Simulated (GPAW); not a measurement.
SrFeO3:

```xyz
5
Lattice="3.8288 0.0000 0.0000 0.0000 3.8288 0.0000 0.0000 0.0000 3.8288" Properties=species:S:1:pos:R:3 pbc="T T T"
Sr    0.0000    0.0000    0.0000
Fe    1.9144    1.9144    1.9144
O     1.9144    1.9144    0.0000
O     1.9144    0.0000    1.9144
O     0.0000    1.9144    1.9144
```

The cell is a database's computed one.

Base run:

```yaml
Program: GPAW 26.7.0
Functional: PBEsol
Potentials_or_basis: PAW data sets generated in the run's folder for this functional
Cutoff: 800 eV
Basis: pw
k_mesh: 5 × 5 × 5
Occupations: fermi-dirac, width 0.05 eV
Spin: collinear spin, ferromagnetic start
Starting_moments: "[0.0, 3.0, 0.0, 0.0, 0.0] μB"
Hubbard_terms: Fe d U = 4 eV
```

Its results: band gap on the k mesh none (metal or under the smearing width); pressure 4.0 GPa; net moment 4.03 μB per cell; site moments Sr +0.01; Fe +3.75; O +0.04 μB.

Problem. The run is repeated on the same cell with these changes: hubbard terms from Fe d U = 4 eV to Fe d U = 8 eV. What comes out?

Solution. Band gap on the k mesh none (metal or under the smearing width); pressure 10.2 GPa; net moment 4.42 μB per cell; site moments Sr +0.00; Fe +4.18; O +0.04 μB.

Caveats: a cell with one magnetic atom can't hold antiferromagnetic order, which such compounds often take.

Not every run made on this cell is shown here.

Time and hardware: of two timed runs behind this (PBEsol+U single point; inputs of 5 atoms), the shorter took 38 s of wall time and the longer 42 s, on one thread of Arm Neoverse V2. The hosts were shared with other jobs.
